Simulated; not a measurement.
# Ti2AlN: properties at the relaxed cell, part 2 of 3

Aim: for Ti2AlN, relax it again with other functionals.

DFT PBE, scalar-relativistic, plane waves, PAW. Earlier steps stand in the parts before. Steps at another level of theory say so in their titles or inputs.

### 3 Relaxing with PBE+D3(BJ)

The input, input.yaml:

```yaml
crystal:
  lattice:
    - [2.9941084061, 0.0, 0.0]
    - [-1.497054203, 2.5929739414, 0.0]
    - [0.0, 0.0, 13.6371192436]
  atoms:
    - { symbol: Ti, position: [0.3333333333, 0.6666666667, 0.0852471625] }
    - { symbol: Ti, position: [0.6666666667, 0.3333333333, 0.5852471625] }
    - { symbol: Ti, position: [0.6666666667, 0.3333333333, 0.9147528375] }
    - { symbol: Ti, position: [0.3333333333, 0.6666666667, 0.4147528375] }
    - { symbol: Al, position: [0.3333333333, 0.6666666667, 0.75] }
    - { symbol: Al, position: [0.6666666667, 0.3333333333, 0.25] }
    - { symbol: "N", position: [0.0, 0.0, 0.0] }
    - { symbol: "N", position: [0.0, 0.0, 0.5] }
basis:
  ecutwfc: 420
kpoints:
  mp_grid: { grid: [15, 15, 4] }
hamiltonian:
  xc: pbe
  dispersion: d3bj
scf:
  occupations: { method: gaussian, width: 0.1 }
output:
  forces: true
  stress: true
  eigenvalues: true
relax:
  adjacent_minimum: "off"
  f_tol: 0.005
  max_steps: 50
  cell: { stress_tol: 0.05 }
```

Launch:

```console
$ dft run input.yaml --threads 2 --pin off --max-ram 5120MiB --backend cpu --events-out ev --progress --plain --runs-dir out
```

Log:

```text
Warning: RAYON_NUM_THREADS=2 ignored (pool sized by the plan → 2); use --threads N
Engine: dft, x86_64-unknown-linux-gnu
Pseudopotentials: kind: paw
Pseudopotential: Ti, paw, valence charge 12, recommended cutoff 420 eV (normal), Ti.paw
Pseudopotential: Al, paw, valence charge 3, recommended cutoff 420 eV (normal), Al.paw
Pseudopotential: N, paw, valence charge 5, recommended cutoff 420 eV (normal), N.paw
Functional definition: PBE
  parameter kappa = 0.804
  parameter beta = 0.06672455060314922
  exchange = pbe_x(kappa = kappa, mu = beta*pi^2/3)
  correlation = pbe_c(beta = beta)
Crystal: 8 atoms, lattice volume = 105.874 Å³
Basis set: ecut = 420 eV, 2013 PW (Γ), exchange–correlation on 48×48×192 points (8 copies of the dense FFT grid, shifted against one another)
Bands: 40, of which v1, the nominal top of the filled ones, is band 32 counted from 1 (31 counted from 0)
Symmetry: 24 space group operations
Space group: P63/mmc (ITA 194), of the structure as read, at distance tolerance 4.7e-5 Å
k-points: 81 of 900
Non-local potential: Ti, projectors of the file, l = 0: 3, l = 1: 2, l = 2: 3, l = 3: 1
Non-local potential: Al, projectors of the file, l = 0: 2, l = 1: 2, l = 2: 1
Non-local potential: N, projectors of the file, l = 0: 2, l = 1: 2, l = 2: 1
PAW form: soft (Blöchl's): semilocal exchange-correlation on the pseudo side does not see the compensation charge
PAW one-centre angular grid: Ti, 590 points (default); XC on 64 Gauss nodes
PAW one-centre angular grid: Al, 110 points (default); XC on 64 Gauss nodes
PAW one-centre angular grid: N, 110 points (default); XC on 64 Gauss nodes
Initial density: superposition of atomic densities (neutral atoms: chi_scale 0, normalization atom), corrected by the library's trained network
Initial wavefunctions: pseudopotential atomic-orbital guess
Functional: x = pbe(κ = 0.804, μ = 0.2195149727645171), c = pbe(β = 0.06672455060314922)
SCF iter   1: F=—  HF=-11854.752920 eV  |F-HF|=—  |Δ(HF+E_count)|=         —  Δρ=7.35e-3  dr2=1.68e-1  ethr=1.77e-3  ⟨swp⟩=5.2  Hψ=13003  notcnv=0
preconditioner: auto → Kerker (q_TF=auto, 2.509 Å⁻¹)  [metal: Δε(μ)=0.004 eV  Ē_g=6.591 eV  σ=0.100 eV  W_gap=0.02  n_scr=28 (ndim 8)  ℏωp=20.4 eV  f_vac=0.000  D(μ)=3.87/eV (n_scr^D=28)]
SCF iter   2: F=—  HF=-11854.734569 eV  |F-HF|=—  |Δ(HF+E_count)|=   1.84e-2  Δρ=3.16e-3  dr2=5.19e-2  ethr=2.62e-4  ⟨swp⟩=2.0  Hψ=4353  notcnv=0  defer=193
SCF iter   3: F=—  HF=-11854.728197 eV  |F-HF|=—  |Δ(HF+E_count)|=   6.37e-3  Δρ=1.04e-3  dr2=6.04e-3  ethr=8.11e-5  ⟨swp⟩=1.9  Hψ=3410  notcnv=0  defer=193
SCF iter   4: F=—  HF=-11854.727209 eV  |F-HF|=—  |Δ(HF+E_count)|=   9.88e-4  Δρ=3.42e-4  dr2=3.36e-4  ethr=9.44e-6  ⟨swp⟩=2.0  Hψ=3716  notcnv=0  defer=193
SCF iter   5: F=—  HF=-11854.727140 eV  |F-HF|=—  |Δ(HF+E_count)|=   6.88e-5  Δρ=1.12e-4  dr2=8.46e-6  ethr=5.24e-7  ⟨swp⟩=2.0  Hψ=4162  notcnv=0  defer=193
SCF iter   6: F=—  HF=-11854.727140 eV  |F-HF|=—  |Δ(HF+E_count)|=   7.20e-9  Δρ=2.69e-5  dr2=4.84e-7  ethr=1.32e-8  ⟨swp⟩=2.2  Hψ=4775  notcnv=0  defer=174
SCF iter   7: F=-11854.727140 eV  HF=-11854.727140 eV  |F-HF|=2.19e-8  |Δ(HF+E_count)|=   7.82e-8  Δρ=5.12e-6  dr2=3.59e-8  ethr=1.56e-10  ⟨swp⟩=10.3  Hψ=13400  notcnv=0
SCF 1 converged in 7 iterations: F = -11854.727140 eV  dr2 = 3.59e-8
relax step   1: F+E_penalty+E_count = -11854.72714036 eV  Δ(F+E_penalty+E_count) = +0.000e0 eV  max|allowed force component| = 4.197e-3 eV/Å  Δτ_max = 0.0000 Å  P = -5.684 GPa  Ω = 105.874 Å³  (7 SCF iters, dr2 threshold 1.00e-7 eV, accepted)
Crystal: 8 atoms, lattice volume = 99.956 Å³
Basis set: ecut = 420 eV, 1905 PW (Γ), exchange–correlation on 48×48×192 points (8 copies of the dense FFT grid, shifted against one another)
Initial density: handed on by an earlier stage of this run
Initial wavefunctions: those handed on with the density
iter 1 solved again at ethr=5.06e-4 eV; its pass at ethr=3.10e-3 eV (dr2=3.24e-1 eV) is discarded
SCF iter   1: F=—  HF=-11854.810170 eV  |F-HF|=—  |Δ(HF+E_count)|=         —  Δρ=7.97e-3  dr2=3.24e-1  ethr=5.06e-4  ⟨swp⟩=1.0  Hψ=18595  notcnv=0
preconditioner: auto → Kerker (q_TF=auto, 2.533 Å⁻¹)  [metal: Δε(μ)=0.005 eV  Ē_g=6.701 eV  σ=0.100 eV  W_gap=0.03  n_scr=28 (ndim 8)  ℏωp=21.0 eV  f_vac=0.000  D(μ)=3.84/eV (n_scr^D=28)]
SCF iter   2: F=—  HF=-11854.775676 eV  |F-HF|=—  |Δ(HF+E_count)|=   3.45e-2  Δρ=4.17e-3  dr2=1.18e-1  ethr=5.06e-4  ⟨swp⟩=2.0  Hψ=4002  notcnv=0
SCF iter   3: F=—  HF=-11854.757310 eV  |F-HF|=—  |Δ(HF+E_count)|=   1.84e-2  Δρ=1.50e-3  dr2=9.51e-3  ethr=1.84e-4  ⟨swp⟩=2.1  Hψ=4397  notcnv=0  defer=1
SCF iter   4: F=—  HF=-11854.755471 eV  |F-HF|=—  |Δ(HF+E_count)|=   1.84e-3  Δρ=5.39e-4  dr2=5.43e-4  ethr=1.49e-5  ⟨swp⟩=2.0  Hψ=4431  notcnv=0  defer=3
SCF iter   5: F=—  HF=-11854.755528 eV  |F-HF|=—  |Δ(HF+E_count)|=   5.73e-5  Δρ=1.66e-4  dr2=1.74e-5  ethr=8.49e-7  ⟨swp⟩=2.0  Hψ=4214  notcnv=0  defer=3
SCF iter   6: F=—  HF=-11854.755529 eV  |F-HF|=—  |Δ(HF+E_count)|=   1.27e-6  Δρ=4.17e-5  dr2=1.26e-6  ethr=2.72e-8  ⟨swp⟩=2.1  Hψ=4392  notcnv=0  defer=3
SCF iter   7: F=-11854.755529 eV  HF=-11854.755530 eV  |F-HF|=2.27e-8  |Δ(HF+E_count)|=   6.82e-8  Δρ=6.99e-6  dr2=4.99e-8  ethr=1.25e-9  ⟨swp⟩=8.7  Hψ=13671  notcnv=0
SCF 2 converged in 7 iterations: F = -11854.755529 eV  dr2 = 4.99e-8
relax step   2: F+E_penalty+E_count = -11854.75552950 eV  Δ(F+E_penalty+E_count) = -2.839e-2 eV  max|allowed force component| = 5.172e-1 eV/Å  Δτ_max = 0.0423 Å  P = +2.714 GPa  Ω = 99.956 Å³  energy of the carried Pulay correction = +7.420e-3 eV  (7 SCF iters, dr2 threshold 8.00e-7 eV, accepted)
Crystal: 8 atoms, lattice volume = 102.330 Å³
Basis set: ecut = 420 eV, 1965 PW (Γ), exchange–correlation on 48×48×192 points (8 copies of the dense FFT grid, shifted against one another)
iter 1 solved again at ethr=2.54e-4 eV; its pass at ethr=3.10e-3 eV (dr2=1.63e-1 eV) is discarded
SCF iter   1: F=—  HF=-11854.825927 eV  |F-HF|=—  |Δ(HF+E_count)|=         —  Δρ=5.32e-3  dr2=1.64e-1  ethr=2.54e-4  ⟨swp⟩=1.0  Hψ=16400  notcnv=0
preconditioner: auto → Kerker (q_TF=auto, 2.523 Å⁻¹)  [metal: Δε(μ)=0.017 eV  Ē_g=6.663 eV  σ=0.100 eV  W_gap=0.10  n_scr=28 (ndim 8)  ℏωp=20.8 eV  f_vac=0.000  D(μ)=3.27/eV (n_scr^D=10)]
SCF iter   2: F=—  HF=-11854.809788 eV  |F-HF|=—  |Δ(HF+E_count)|=   1.61e-2  Δρ=2.80e-3  dr2=6.00e-2  ethr=2.54e-4  ⟨swp⟩=1.4  Hψ=3307  notcnv=0
SCF iter   3: F=—  HF=-11854.800584 eV  |F-HF|=—  |Δ(HF+E_count)|=   9.20e-3  Δρ=7.91e-4  dr2=3.93e-3  ethr=9.37e-5  ⟨swp⟩=2.0  Hψ=3678  notcnv=0
SCF iter   4: F=—  HF=-11854.799853 eV  |F-HF|=—  |Δ(HF+E_count)|=   7.31e-4  Δρ=3.59e-4  dr2=1.89e-4  ethr=6.14e-6  ⟨swp⟩=2.0  Hψ=3905  notcnv=0
SCF iter   5: F=—  HF=-11854.799893 eV  |F-HF|=—  |Δ(HF+E_count)|=   3.97e-5  Δρ=1.36e-4  dr2=1.35e-5  ethr=2.95e-7  ⟨swp⟩=2.0  Hψ=4530  notcnv=0
SCF iter   6: F=-11854.799892 eV  HF=-11854.799892 eV  |F-HF|=9.89e-8  |Δ(HF+E_count)|=   8.12e-7  Δρ=3.14e-5  dr2=6.75e-7  ethr=1.25e-9  ⟨swp⟩=6.3  Hψ=15030  notcnv=0
SCF 3 converged in 6 iterations: F = -11854.799892 eV  dr2 = 6.75e-7
relax step   3: F+E_penalty+E_count = -11854.79989167 eV  Δ(F+E_penalty+E_count) = -4.436e-2 eV  max|allowed force component| = 3.437e-2 eV/Å  Δτ_max = 0.0286 Å  P = -0.431 GPa  Ω = 102.330 Å³  energy of the carried Pulay correction = +4.389e-3 eV  (6 SCF iters, dr2 threshold 8.00e-7 eV, accepted)
[... 12 lines left out ...]
relax step   4: F+E_penalty+E_count = -11854.80045293 eV  Δ(F+E_penalty+E_count) = -5.613e-4 eV  max|allowed force component| = 7.936e-3 eV/Å  Δτ_max = 0.0004 Å  P = -0.073 GPa  Ω = 102.148 Å³  energy of the carried Pulay correction = +4.619e-3 eV  (6 SCF iters, dr2 threshold 6.24e-7 eV, accepted)
[... 12 lines left out ...]
relax step   5: F+E_penalty+E_count = -11854.80050661 eV  Δ(F+E_penalty+E_count) = -5.368e-5 eV  max|allowed force component| = 6.628e-5 eV/Å  Δτ_max = 0.0002 Å  P = -0.000 GPa  Ω = 102.114 Å³  energy of the carried Pulay correction = +4.662e-3 eV  (6 SCF iters, dr2 threshold 1.76e-8 eV, accepted)
[... 11 lines left out ...]
relax step   6: F+E_penalty+E_count = -11854.79651896 eV  Δ(F+E_penalty+E_count) = +3.988e-3 eV  max|allowed force component| = 2.738e-5 eV/Å  Δτ_max = 0.0000 Å  P = -0.054 GPa  Ω = 102.114 Å³  stress off target by 5.64e-2 GPa  SCF on the basis re-selected at this cell (its energy is not comparable with the rows above)  (6 SCF iters)
[... 12 lines left out ...]
relax step   7: F+E_penalty+E_count = -11854.79656490 eV  Δ(F+E_penalty+E_count) = -4.594e-5 eV  max|allowed force component| = 1.229e-4 eV/Å  Δτ_max = 0.0001 Å  P = -0.000 GPa  Ω = 102.082 Å³  energy of the carried Pulay correction = +4.051e-5 eV  (6 SCF iters, dr2 threshold 7.95e-9 eV, accepted)
iter 1 solved again at ethr=1.35e-7 eV; its pass at ethr=3.10e-3 eV (dr2=8.64e-5 eV) is discarded
SCF iter   1: F=—  HF=-11854.796449 eV  |F-HF|=—  |Δ(HF+E_count)|=         —  Δρ=2.29e-6  dr2=4.23e-9  ethr=1.35e-7  ⟨swp⟩=3.6  Hψ=20508  notcnv=0
eigensolver tolerance schedule: the retry pair's looser diagonalisation over-reported the residual by 20406.14 of it (diagonalisation noise at 7.98 of the residual, at the tolerance the schedule requests for it); recorded, not acted on — ethr = c·dr2/N_el stays at c = 1.0e-1
SCF iter   2: F=—  HF=-11854.796525 eV  |F-HF|=—  |Δ(HF+E_count)|=   7.57e-5  Δρ=1.09e-6  dr2=7.35e-10  ethr=6.62e-12  ⟨swp⟩=3.2  Hψ=7000  notcnv=0
SCF iter   3: F=—  HF=-11854.796525 eV  |F-HF|=—  |Δ(HF+E_count)|=  7.09e-11  Δρ=7.28e-7  dr2=2.79e-10  ethr=1.15e-12  ⟨swp⟩=1.4  Hψ=3341  notcnv=0
iter 4 did not close the SCF: its close was put off for the readings that it lacked (scf_convergence_deferred on its scf_iter line)
SCF iter   4: F=-11854.796525 eV  HF=-11854.796525 eV  |F-HF|=1.09e-11  |Δ(HF+E_count)|=  1.15e-10  Δρ=2.21e-7  dr2=3.99e-11  ethr=1.00e-12  ⟨swp⟩=1.0  Hψ=3240  notcnv=0
iter 5 did not close the SCF: its close was put off for the readings that it lacked (scf_convergence_deferred on its scf_iter line)
SCF iter   5: F=-11854.796525 eV  HF=-11854.796525 eV  |F-HF|=3.64e-12  |Δ(HF+E_count)|=  5.46e-12  Δρ=6.22e-8  dr2=5.01e-12  ethr=1.00e-12  ⟨swp⟩=1.0  Hψ=3240  notcnv=0
iter 6 did not close the SCF: its close was put off for the readings that it lacked (scf_convergence_deferred on its scf_iter line)
SCF iter   6: F=-11854.796525 eV  HF=-11854.796525 eV  |F-HF|=5.46e-12  |Δ(HF+E_count)|=  3.64e-12  Δρ=4.14e-8  dr2=1.69e-12  ethr=1.00e-12  ⟨swp⟩=1.0  Hψ=3240  notcnv=0
iter 7 did not close the SCF: its close was put off for the readings that it lacked (scf_convergence_deferred on its scf_iter line)
SCF iter   7: F=-11854.796525 eV  HF=-11854.796525 eV  |F-HF|=3.64e-12  |Δ(HF+E_count)|=  1.82e-12  Δρ=2.12e-8  dr2=4.17e-13  ethr=1.00e-12  ⟨swp⟩=1.0  Hψ=3240  notcnv=0
SCF iter   8: F=-11854.796525 eV  HF=-11854.796525 eV  |F-HF|=3.64e-12  |Δ(HF+E_count)|=    0.00e0  Δρ=3.80e-9  dr2=1.14e-14  ethr=1.00e-12  ⟨swp⟩=1.9  Hψ=7194  notcnv=0
SCF 8 converged in 8 iterations: F = -11854.796525 eV  dr2 = 1.14e-14
relax step   8: F+E_penalty+E_count = -11854.79652451 eV  Δ(F+E_penalty+E_count) = +4.040e-5 eV  max|allowed force component| = 1.171e-4 eV/Å  Δτ_max = 0.0000 Å  P = -0.001 GPa  Ω = 102.082 Å³  stress off target by 1.16e-3 GPa  SCF on the basis re-selected at this cell (its energy is not comparable with the rows above)  (8 SCF iters)
basis re-selected at this cell: Δ(F+E_penalty+E_count) = +4.040e-5 eV, ΔP = -0.000 GPa vs the last step (what re-selecting the basis moved, of the pressure what is left beyond the Pulay correction that the steps carried, after the strain that the cell walked since its last selection, with what the two solves' SCF thresholds leave and, on support functions, any second-order correction that the steps lacked; it is no measure of the basis error at this ecutwfc). This SCF's stress stands 1.16e-3 GPa from its target on what of the cell is left free (relax.cell.stress_tol is 5.00e-2 GPa) and its largest allowed force component is 1.17e-4 eV/Å (relax.f_tol is 5.00e-3 eV/Å): within both
SCF converged after 8 iterations
Free energy (F): -11854.796525 eV
Harris-Foulkes:  -11854.796525 eV  (|F-HF|=3.64e-12)
Internal energy: -11854.778328 eV  (E = F + TS)
E sigma→0 (E₀):  -11854.787426 eV
Entropy (-TS):   -0.018196 eV (-2.275 meV/atom)
Fermi energy:    13.207219 eV
--- Per-component energies (eV) ---
  E_band       = -568.925143
  E_kinetic    = 1410.800771
  E_local      = -5721.233102  (includes V_loc(G=0)·N_el)
  E_nonlocal   = 139.811966
  E_hartree    = 2519.232290
  E_xc         = -596.890792
  E_vxc        = -708.621217  (∫ρ·V_xc dr)
  E_paw        = -5379.385188  (= ΣΔE_a)
  E_vpaw       = -728.148755  (= ΣTr[D̂ρ^β])
  E_aug_tail   = 0.000617  (compensation charges beyond the density's cutoff)
  E_ewald      = -4223.327230
  E_disp       = -3.787661  (pairwise vdW)
  E_smearing   = -0.018196  (= −TS)
  E_closure    = -0.000000  (closes the sum)
  Σ components = -11854.796525   (vs F -11854.796525, Δ=0.00e0)
--- Forces (eV/Å), atoms counted from 1 ---
  atom   1  Ti     0.00000000     0.00000000     0.00011711
  atom   2  Ti     0.00000000    -0.00000000     0.00011711
  atom   3  Ti    -0.00000000    -0.00000000    -0.00011711
  atom   4  Ti    -0.00000000     0.00000000    -0.00011711
  atom   5  Al     0.00000000     0.00000000     0.00000000
  atom   6  Al    -0.00000000    -0.00000000    -0.00000000
  atom   7  N     -0.00000000     0.00000000     0.00000000
  atom   8  N     -0.00000000     0.00000000     0.00000000
  max |Σ_I F_I| component: 7.40e-17 eV/Å
--- Stress (GPa, compression-positive) ---
       -0.000445       0.000000       0.000000
        0.000000      -0.000445      -0.000000
        0.000000      -0.000000      -0.001161
  P = ⅓ Tr σ = -0.0007 GPa (-0.007 kbar)
--- Band table (eV; the first three rows and the last of 81) ---
  k-point 0: bands = ["-43.7157", "-43.7156", "-43.6355", "-43.6354", "-20.2907", "-20.2870", "-19.8180", "-19.8140", "-19.7341", "-19.7341", "-19.7340", "-19.7340", "-19.6904", "-19.6904", "-19.6903", "-19.6903", "-2.6827", "-2.6699", "4.5899", "4.9630", "6.3840", "7.1907", "8.8492", "8.8492", "8.8507", "8.8507", "10.0051", "11.1498", "12.6235", "13.2077", "13.7007", "13.7007", "13.7192", "13.7192", "14.7052", "14.7052", "14.7549", "14.7549", "15.3434", "15.3434"]
  k-point 1: bands = ["-43.7157", "-43.7156", "-43.6355", "-43.6354", "-20.2901", "-20.2876", "-19.8174", "-19.8146", "-19.7341", "-19.7341", "-19.7340", "-19.7340", "-19.6904", "-19.6904", "-19.6903", "-19.6903", "-2.6808", "-2.6718", "4.6330", "4.8917", "6.5068", "7.0682", "8.8496", "8.8496", "8.8505", "8.8505", "10.1610", "10.9488", "12.7553", "13.1504", "13.7034", "13.7034", "13.7164", "13.7164", "14.7121", "14.7121", "14.7473", "14.7473", "15.3513", "15.3513"]
  k-point 2: bands = ["-43.7157", "-43.7157", "-43.6354", "-43.6354", "-20.2888", "-20.2888", "-19.8160", "-19.8160", "-19.7340", "-19.7340", "-19.7340", "-19.7340", "-19.6904", "-19.6904", "-19.6904", "-19.6904", "-2.6763", "-2.6763", "4.7494", "4.7494", "6.7871", "6.7871", "8.8500", "8.8500", "8.8500", "8.8500", "10.5368", "10.5368", "12.9850", "12.9850", "13.7099", "13.7099", "13.7099", "13.7099", "14.7293", "14.7293", "14.7293", "14.7293", "15.3698", "15.3698"]
  k-point 80: bands = ["-43.5925", "-43.5925", "-43.5924", "-43.5924", "-20.1937", "-20.1937", "-20.1292", "-20.1292", "-20.1289", "-20.1289", "-19.9947", "-19.9947", "-19.8462", "-19.8462", "-19.8449", "-19.8449", "-1.8072", "-1.8072", "7.3721", "7.3721", "7.3900", "7.3900", "8.3732", "8.3732", "10.6687", "10.6687", "11.0096", "11.0096", "11.5450", "11.5450", "12.0421", "12.0421", "12.9626", "12.9626", "14.4267", "14.4267", "15.3001", "15.3001", "15.3076", "15.3076"]
--- Relaxed structure (6 steps of the walk, 6 accepted, 2 SCFs on fresh bases) ---
  F+E_penalty+E_count = -11854.79652451 eV   max|allowed force component| = 1.171e-4 eV/Å   (the final SCF, on the basis selected at the relaxed cell)
  cell:  # Å, volume = 102.0824 Å³
    - [2.957593360634211, -2.8515400532118932e-11, 0.0]
    - [-1.4787966802924104, 2.561350984387676, 0.0]
    - [0.0, 0.0, 13.475457198883538]
  atoms:
    - { symbol: Ti, position: [0.3333333333333333, 0.6666666666666666, 0.08621544834983981] }
    - { symbol: Ti, position: [0.6666666666666667, 0.3333333333333333, 0.5862154483498397] }
    - { symbol: Ti, position: [0.6666666666666667, 0.3333333333333333, 0.9137845516501603] }
    - { symbol: Ti, position: [0.3333333333333333, 0.6666666666666666, 0.4137845516501603] }
    - { symbol: Al, position: [0.3333333333333333, 0.6666666666666666, 0.7500000000000002] }
    - { symbol: Al, position: [0.6666666666666667, 0.3333333333333333, 0.25000000000000006] }
    - { symbol: N, position: [4.934352305546311e-34, -2.0580349081924794e-34, 9.577717854737583e-20] }
    - { symbol: N, position: [5.6831722503717125e-34, -8.82014960614193e-35, 0.5000000000000001] }
```

It took 1.7 min on 2 threads of Intel Xeon at 2.70GHz, shared host; peak memory 0.64 GiB.

The steps of the relaxation:

| step | energy from step 1 (eV/cell) | largest force component (eV/Å) | pressure (GPa) | volume (Å³) |
| --- | --- | --- | --- | --- |
| 1 | 0.0000 | 0.0042 | -5.68 | 105.87 |
| 2 | -0.0284 | 0.5172 | 2.71 | 99.96 |
| 3 | -0.0728 | 0.0344 | -0.43 | 102.33 |
| 4 | -0.0733 | 0.0079 | -0.07 | 102.15 |
| 5 | -0.0734 | 0.0001 | 0.00 | 102.11 |
| 6 | -0.0694 | 0.0000 | -0.05 | 102.11 |
| 7 | -0.0694 | 0.0001 | 0.00 | 102.08 |
| 8 | -0.0694 | 0.0001 | 0.00 | 102.08 |

Step 1 is the start. Steps 6, 8 each repeat the geometry before them on a plane-wave basis chosen anew, so the energy can jump there without any move.

|  | before | after | change |
| --- | --- | --- | --- |
| a (Å) | 2.994 | 2.958 | -1.2 % |
| b (Å) | 2.994 | 2.958 | -1.2 % |
| c (Å) | 13.637 | 13.475 | -1.2 % |
| volume (Å³/atom) | 13.23 | 12.76 | -3.6 % |
| shortest distance (Å) | 2.083 | 2.065 | -0.9 % |
| space group (0.01 Å) | P6_3/mmc | P6_3/mmc | same |

Forces and stress were held to the start's 24 operations: a distortion of lower symmetry was not tested.

(Continued in part 3 of 3.)
